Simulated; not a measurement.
Wanted: the native input for a run.

```
Task                : atomic charges
Functional          : revPBE
Dispersion          : D3(BJ)
Potentials or basis : built-in PAW
Cutoff              : 420 eV (not typed: the program's choice for these potentials)
k mesh              : 7 × 7 × 7
Occupations         : methfessel-paxton, width 0.2 eV
Spin                : no spin polarisation
```

ScGa3:

```
CELL_PARAMETERS angstrom
4.09500 0.00000 0.00000
0.00000 4.09500 0.00000
0.00000 0.00000 4.09500
ATOMIC_POSITIONS crystal
Ga 0.50000 0.50000 0.00000
Ga 0.50000 0.00000 0.50000
Ga 0.00000 0.50000 0.50000
Sc 0.00000 0.00000 0.00000
```

The input as run:

input.yaml

```yaml
crystal:
  lattice:
    - [4.095, 0.0, 0.0]
    - [0.0, 4.095, 0.0]
    - [0.0, 0.0, 4.095]
  atoms:
    - { symbol: Ga, position: [0.5, 0.5, 0.0] }
    - { symbol: Ga, position: [0.5, 0.0, 0.5] }
    - { symbol: Ga, position: [0.0, 0.5, 0.5] }
    - { symbol: Sc, position: [0.0, 0.0, 0.0] }
hamiltonian:
  xc: revpbe
  pseudopotentials: { kind: paw }
  dispersion: d3bj
kpoints:
  mp_grid: { grid: [7, 7, 7] }
scf:
  occupations: { method: methfessel_paxton, width: 0.2 }
output:
  forces: true
  stress: true
  eigenvalues: true
  bader: true
  populations: intrinsic
  write_density: true
  write_potential: true
  elf: true
  volumetric_format: npy
```

Potentials or basis: built-in PAW.

The run is started by

```sh
$ dft run input.yaml --threads 2 --pin off --max-ram 5632MiB --backend cpu --events-out ev --progress --plain --runs-dir out
```

Results of the run:

The pressure is -3.8 GPa. The band gap on the k mesh is none (metal or under the smearing width). The bader charges are Ga -0.44; Sc +1.33 e.

Caveat: pairwise dispersion overbinds metals, which lowers pressure and volume; the PAW data sets come from PBE, with cores solved anew for the run's functional, which leaves a small shift of forces and pressure.

It took 7.7 s on 2 threads of Arm Neoverse V2 (shared host), peak memory 0.37 GiB.
